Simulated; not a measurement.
A plane-wave DFT run (scalar-relativistic PAW potentials unless the input names others): input and command.

```yaml
crystal:
  lattice:
    - [-3.3583094856, 3.3583094856, 2.7235914589]
    - [3.3583094856, -3.3583094856, 2.7235914589]
    - [3.3583094856, 3.3583094856, -2.7235914589]
  atoms:
    - { symbol: Zr, position: [0.1536988041, 0.6536988041, 0.8073976082] }
    - { symbol: Zr, position: [0.6536988041, 0.8463011959, 0.5] }
    - { symbol: Zr, position: [0.8463011959, 0.3463011959, 0.1926023918] }
    - { symbol: Zr, position: [0.3463011959, 0.1536988041, 0.5] }
    - { symbol: Ga, position: [0.75, 0.75, 0.0] }
    - { symbol: Ga, position: [0.25, 0.25, 0.0] }
basis:
  ecutwfc: 500
  ecutrho_ratio: 2
kpoints:
  mp_grid: { grid: [8, 8, 8] }
hamiltonian:
  xc: r2scan
scf:
  occupations: { method: gaussian, width: 0.1 }
  max_iter: 80
output:
  forces: true
  eigenvalues: true
  stress: true
```

```bash
dft run input.yaml --threads 1 --pin off --max-ram 2560MiB --backend cpu --events-out ev --progress --plain --runs-dir out
```

Abridged log:
```
Warning: basis.ecutrho_ratio = 2 (ecutrho = 1000 eV) is below the records' recommended 2000 eV
settings of this run that can trade accuracy for cost: basis.ecutrho_ratio < 4. Do not mix this run's numbers with those of runs without the same settings; the input reference describes each key
Pseudopotentials: kind: paw
Pseudopotential: Zr, paw, valence charge 12, recommended cutoff 500 eV (meta_gga)
Pseudopotential: Ga, paw, valence charge 13, recommended cutoff 500 eV (meta_gga)
Functional definition: r2SCAN
Crystal: 6 atoms, lattice volume = 122.869 Å³
Basis set: ecut = 500 eV, 3089 PW (Γ), exchange–correlation on 144×144×144 points (64 copies of the dense FFT grid, shifted against one another)
Bands: 45, of which v1, the nominal top of the filled ones, is band 37 counted from 1 (36 counted from 0)
Symmetry: 16 space group operations
Space group: I4/mcm (ITA 140), of the structure as read, at distance tolerance 5.0e-5 Å
k-points: 59 of 512
Initial density: superposition of atomic densities (neutral atoms: chi_scale 0, normalization atom), corrected by the library's trained network
Initial wavefunctions: pseudopotential atomic-orbital guess
Functional: x = r2scan, c = r2scan; τ floored in thin density (d = 2e-4 eV/Å³)
SCF iter   1: F=—  HF=-24363.794965 eV  |F-HF|=—  |Δ(HF+E_count)|=         —  Δρ=8.43e-3  dr2=9.20e-2  dr2_τ=2.84e-2  ethr=1.77e-3  ⟨swp⟩=5.4  Hψ=10255  notcnv=0
SCF iter   2: F=—  HF=-24363.881201 eV  |F-HF|=—  |Δ(HF+E_count)|=   8.62e-2  Δρ=4.21e-3  dr2=2.18e-2  dr2_τ=4.08e-4  ethr=1.24e-4  ⟨swp⟩=2.0  Hψ=5623  notcnv=0  defer=111
SCF iter   3: F=—  HF=-24363.879932 eV  |F-HF|=—  |Δ(HF+E_count)|=   1.27e-3  Δρ=2.39e-3  dr2=7.46e-3  dr2_τ=7.71e-5  ethr=2.94e-5  ⟨swp⟩=2.3  Hψ=4061  notcnv=0  defer=111
SCF iter   4: F=—  HF=-24363.879534 eV  |F-HF|=—  |Δ(HF+E_count)|=   3.98e-4  Δρ=4.77e-4  dr2=2.01e-4  dr2_τ=3.48e-6  ethr=1.01e-5  ⟨swp⟩=2.9  Hψ=4756  notcnv=0  defer=111
SCF iter   5: F=—  HF=-24363.879659 eV  |F-HF|=—  |Δ(HF+E_count)|=   1.25e-4  Δρ=1.59e-4  dr2=2.69e-5  dr2_τ=6.55e-7  ethr=2.72e-7  ⟨swp⟩=2.4  Hψ=4578  notcnv=0  defer=111
SCF iter   6: F=—  HF=-24363.879674 eV  |F-HF|=—  |Δ(HF+E_count)|=   1.59e-5  Δρ=3.03e-5  dr2=8.47e-7  dr2_τ=2.18e-8  ethr=3.64e-8  ⟨swp⟩=2.4  Hψ=4554  notcnv=0  defer=111
SCF iter   7: F=—  HF=-24363.879675 eV  |F-HF|=—  |Δ(HF+E_count)|=   4.63e-7  Δρ=1.00e-5  dr2=1.03e-7  dr2_τ=2.44e-9  ethr=1.35e-10  ⟨swp⟩=9.2  Hψ=11501  notcnv=0
SCF iter   8: F=-24363.879675 eV  HF=-24363.879675 eV  |F-HF|=1.05e-8  |Δ(HF+E_count)|=   3.38e-8  Δρ=4.90e-6  dr2=2.79e-8  dr2_τ=6.45e-10  ethr=1.35e-10  ⟨swp⟩=3.5  Hψ=7414  notcnv=0
SCF 1 converged in 8 iterations: F = -24363.879675 eV  dr2 = 2.79e-8
SCF converged after 8 iterations
Free energy (F): -24363.879675 eV
Harris-Foulkes:  -24363.879675 eV  (|F-HF|=1.05e-8)
Internal energy: -24363.856753 eV  (E = F + TS)
E sigma→0 (E₀):  -24363.868214 eV
Entropy (-TS):   -0.022921 eV (-3.820 meV/atom)
Fermi energy:    13.069685 eV
--- Forces (eV/Å), atoms counted from 1 ---
  atom   1  Zr     0.01155735     0.01155735     0.00000000
  atom   2  Zr    -0.01155735     0.01155735     0.00000000
  atom   3  Zr    -0.01155735    -0.01155735     0.00000000
  atom   4  Zr     0.01155735    -0.01155735     0.00000000
  atom   5  Ga     0.00000000     0.00000000     0.00000000
  atom   6  Ga     0.00000000     0.00000000     0.00000000
--- Stress (GPa, compression-positive) ---
       -0.620700       0.000000       0.000000
        0.000000      -0.620700       0.000000
        0.000000       0.000000      -0.789800
  P = ⅓ Tr σ = -0.6771 GPa (-6.771 kbar)
settings of this run that can trade accuracy for cost: basis.ecutrho_ratio < 4. Do not mix this run's numbers with those of runs without the same settings; the input reference describes each key
```

One setting here is unusual or wrong in general: a density cutoff too low for products of the waves, which reach up to 4 times the waves' cutoff (basis.ecutrho_ratio: not typed → 2). For this cell it did little harm to the result: the run converged in 8 SCF iterations (reference: 8) with an energy at zero smearing 0.70 meV/atom below the reference's, pressure -0.68 GPa, largest force 0.016 eV/Å, no gap on the mesh. A reference run from the same start on usual settings converged with pressure -0.72 GPa, largest force 0.017 eV/Å, no gap on the mesh.

The run took 59 s on 1 thread of Intel(R) Xeon(R) Platinum 8488C (Sapphire Rapids), with other jobs on the host, peak memory 0.87 GiB.